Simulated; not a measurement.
Harmonic thermodynamics of HfSeS

Computed with an electronic-structure code, DFT PBE, scalar-relativistic, plane waves, PAW. Plane waves to 420 eV; Γ-centred k mesh 12×12×4; fixed occupations. No spin polarisation. Phonons by linear response, acoustic sum rule imposed.

Relaxed structure:
Space group P3m1 (No. 156). a = 3.711 Å, b = 3.711 Å, c = 6.991 Å, α = 90.00°, β = 90.00°, γ = 120.00°
```
atom  site  symmetry       x       y       z
  Hf    1c       3m. 0.6667  0.3333  0.9887
  Se    1a       3m. 0.0000  0.0000  0.2215
   S    1b       3m. 0.3333  0.6667  0.7898
```

It was relaxed at this level from a Materials Project cell. Spin–orbit coupling is left out, which matters for heavy elements. The q mesh is coarse, so values between its points are rough. No dispersion correction is applied, so modes and constants that involve weak contacts between layers, chains or molecules come out too soft.

Force constants from linear response on a 2×2×1 q mesh, interpolated to a fine mesh.

Phonon density of states, in bins of 5 cm⁻¹:
```
bin centre (cm⁻¹)  share of modes (%)
             -2.5                 0.0
              2.5                 0.0
              7.5                 0.1
             12.5                 0.1
             17.5                 0.2
             22.5                 0.3
             27.5                 0.4
             32.5                 0.5
             37.5                 0.6
             42.5                 0.9
             47.5                 4.7
             52.5                 5.1
             57.5                 0.6
             62.5                 1.0
             67.5                 2.0
             72.5                 2.4
             77.5                 1.6
             82.5                 1.2
             87.5                 0.9
             92.5                 0.7
             97.5                 0.5
            102.5                 0.8
            107.5                 1.4
            112.5                 1.9
            117.5                 3.1
            122.5                 6.6
            127.5                 3.4
            132.5                 1.5
            137.5                 1.0
            142.5                 0.7
            147.5                 0.5
            152.5                 0.1
            157.5                 0.1
            162.5                 0.5
            167.5                 1.7
            172.5                 5.1
            177.5                 3.5
            182.5                 1.8
            187.5                 3.0
            192.5                 3.3
            197.5                 1.3
            202.5                 0.8
            207.5                 0.7
            212.5                 1.4
            217.5                 3.3
            222.5                 2.7
            227.5                 1.6
            232.5                 1.1
            237.5                 0.7
            242.5                 0.5
            247.5                 0.3
            252.5                 0.1
            257.5                 0.2
            262.5                 0.4
            267.5                 0.8
            272.5                 7.8
            277.5                 4.1
            282.5                 2.7
            287.5                 5.3
            292.5                 0.6
            297.5                 0.2
            302.5                 0.0
```

Question: What is the zero-point energy per atom?

Answer: 31.0 meV.

Question: How large are the vibrational entropy and heat capacity at 300 K?

Answer: S = 4.24 k_B and C_V = 2.81 k_B per atom, 94 % of the Dulong–Petit value.

Question: Tabulate them against temperature.

Answer:
```tsv
T (K)	F_vib (meV/atom)	S (k_B/atom)	C_V (k_B/atom)
100	25.6	1.54	1.89
200	5.0	3.13	2.61
300	-27.0	4.24	2.81
400	-67.3	5.06	2.89
500	-113.8	5.71	2.93
600	-165.3	6.25	2.95
700	-221.2	6.70	2.96
800	-280.7	7.10	2.97
900	-343.4	7.45	2.98
1000	-408.9	7.76	2.98
```

The PBE phonon run behind this took 8.8 min of wall time on one thread of Intel Xeon Platinum 8488C (Sapphire Rapids), with a peak memory of 2.2 GiB. Launch command: `dft run input.yaml --threads 1 --pin off --max-ram 2560MiB --backend cpu --events-out ev --progress --plain --runs-dir out`. The host was shared, so the time is rough. The program was a development build.
